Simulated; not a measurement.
**Cu2S: relaxation of the atoms with r2SCAN+U**

Crystal: Cu2S.

```
Cu S
1.0
     0.00000    2.77648    2.77648
     2.77648    0.00000    2.77648
     2.77648    2.77648    0.00000
Cu S
2 1
Direct
  0.22775 0.27060 0.26206
  0.72918 0.72599 0.75604
  0.93831 0.00111 0.02949
```

The cell comes from a database or a generator and needn't be the stable form of this composition.

The cell isn't the ideal one: atoms moved at random, drawn with an rms of 0.15 Å.

| Quantity | Value |
| --- | --- |
| Program | unnamed code |
| Task | relaxation of the atoms |
| Functional | r2SCAN |
| Potentials or basis | all-electron LAPW, inner shells corrected to Dirac's equation |
| Basis error allowed | 0.001 eV/atom |
| k mesh | 6 × 6 × 6 |
| Occupations | fermi-dirac, width 0.15 eV |
| Spin | collinear spin, ferromagnetic start, moments held on the sites |
| Starting moments | [0.6, 0.6, 0.0] μB |
| Hubbard terms | Cu d U = 5 eV |
| Start of the occupations | random |
| Double counting | fll |
| Hubbard projectors | atomic |
| Moments locked | each atom's moment, at its start value |

```yaml
Energy_gained_by_relaxing: 11.3 meV/atom
Ionic_steps: 4
Largest_force_after_relaxing: 0.011 eV/Å
Band_gap_on_the_k_mesh: none (metal or under the smearing width)
Net_moment: 0.71 μB per cell
Absolute_moment: 1.71 μB per cell
Site_moments: Cu +0.60; S -0.13 μB
```

Forces in eV/Å, atoms in the order of the input:
```
Cu  -0.004 -0.003 -0.010
Cu   0.009  0.000  0.004
S   -0.004  0.002  0.005
```

Step by step:
| step | energy change (eV) | largest force (eV/Å) |
| --- | --- | --- |
| 1 | 0.0000 | 0.2681 |
| 2 | -0.0064 | 0.2334 |
| 3 | -0.0338 | 0.0110 |
| 4 | -0.0338 | 0.0110 |

Final structure:
```xyz
3
Lattice="0.0000 2.7765 2.7765 2.7765 0.0000 2.7765 2.7765 2.7765 0.0000" Properties=species:S:1:pos:R:3 pbc="T T T"
Cu    1.4324    1.3364    1.2933
Cu    4.2027    4.1115    4.0635
S     0.0436   -0.0537   -0.1011
```

Levels at points of the mesh, in eV from the Fermi level:
Spin up:
```
              k point  band 23  band 24  band 25  band 26  band 27  band 28  band 29  band 30
   (0.00, 0.00, 0.00)    -9.54    -2.79    -2.78    -2.78    -2.01     1.97     1.97     1.98
  (0.00, 0.00, -0.50)    -9.63    -9.01    -3.77    -3.75    -1.32     3.07     3.10     5.38
  (0.00, -0.50, 0.00)    -9.63    -9.02    -3.77    -3.76    -1.31     3.08     3.11     5.39
 (0.00, -0.50, -0.50)    -9.56    -7.20    -5.81    -5.81    -0.65     0.12     6.28     8.39
  (-0.50, 0.00, 0.00)    -9.63    -9.01    -3.77    -3.75    -1.32     3.07     3.10     5.38
 (-0.50, 0.00, -0.50)    -9.56    -7.20    -5.81    -5.81    -0.65     0.12     6.28     8.40
 (-0.50, -0.50, 0.00)    -9.56    -7.20    -5.81    -5.81    -0.65     0.12     6.28     8.39
(-0.50, -0.50, -0.50)    -9.62    -8.99    -3.76    -3.75    -1.33     3.06     3.08     5.38
```
Spin down:
| k point | band 24 | band 25 | band 26 | band 27 | band 28 | band 29 |
| --- | --- | --- | --- | --- | --- | --- |
| (0.00, 0.00, 0.00) | -0.69 | 0.52 | 0.52 | 0.53 | 3.62 | 3.63 |
| (0.00, 0.00, -0.50) | -1.97 | 0.19 | 0.20 | 1.27 | 5.04 | 5.08 |
| (0.00, -0.50, 0.00) | -1.98 | 0.18 | 0.19 | 1.28 | 5.06 | 5.08 |
| (0.00, -0.50, -0.50) | -1.41 | -1.09 | -0.84 | 2.40 | 3.19 | 7.92 |
| (-0.50, 0.00, 0.00) | -1.97 | 0.19 | 0.20 | 1.27 | 5.05 | 5.08 |
| (-0.50, 0.00, -0.50) | -1.41 | -1.09 | -0.84 | 2.40 | 3.19 | 7.92 |
| (-0.50, -0.50, 0.00) | -1.41 | -1.09 | -0.84 | 2.40 | 3.19 | 7.92 |
| (-0.50, -0.50, -0.50) | -1.96 | 0.20 | 0.20 | 1.26 | 5.04 | 5.06 |

Wall time 11 min on 2 threads of Arm Neoverse V1 (shared host), peak memory 1.1 GiB.

Caveat: each atom's moment is held at its typed value, so this isn't a free magnetic state; U is the effective U less J, on atomic orbitals that reach past the spheres; the k mesh is thin for a metal, which can move the energy by tens of meV per atom. The state reached can hang on the start; a lower one may exist.
